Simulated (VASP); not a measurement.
BiO under changes of volume

One of the cells (21.738 Å³/atom); the others are scaled copies at fixed shape and fractional positions:

```
Bi O
1.0
     2.00336    1.15664    3.12709
    -2.00336    1.15664    3.12709
     0.00000   -2.31328    3.12709
Bi O
1 1
Direct
  0.00733 0.00733 0.00733
  0.26767 0.26767 0.26767
```

The cell comes from a database or a generator and needn't be the stable form of this composition.

| Quantity | Value |
| --- | --- |
| Program | VASP 6.6.1 |
| Functional | PBE |
| Potentials or basis | VASP PAW PBE potentials, release 64 (Bi_d, O) |
| Cutoff | 520 eV |
| k mesh | 8 × 8 × 8 |
| Occupations | fermi-dirac, width 0.05 eV |
| Spin | no spin polarisation |

```tsv
volume (Å³/atom)	energy over the lowest point (meV/atom)	pressure (GPa)	largest force (eV/Å)
20.868	?	?	?
21.303	2.64	1.7	0.006
21.738	0.00	0.0	0.015
22.173	1.65	-1.5	0.024
22.607	7.14	-2.8	0.031
```

What does the run at 20.868 Å³/atom give?

Energy over the lowest point 10.09 meV/atom; pressure 3.5 GPa; largest force 0.004 eV/Å.

Worked out: A Birch-Murnaghan fit of order 2 (a polynomial in V^(-2/3)) to the other rows has its minimum at 21.78 Å³/atom with B0 = V·E''(V) = 78 GPa at fixed shape and positions, which overstates the stiffness. It gives 10.00 meV/atom at 20.868 Å³/atom, against the run's 10.09, and -dE/dV = 3.6 GPa, against 3.5.

Energies are extrapolated to zero smearing.

Caveats: an odd number of electrons without spin polarisation forces a metal; a magnetic or distorted state may lie lower.

Timing: 5 timed runs behind this (PBE equation of state; inputs of 2 atoms) took 35 to 45 s of wall time each (median 39 s), on one MPI rank of Intel Xeon Platinum 8375C (Ice Lake). Launch command: `mpirun -np 1 vasp_std > vasp.out`. The hosts were shared, so the times are rough.
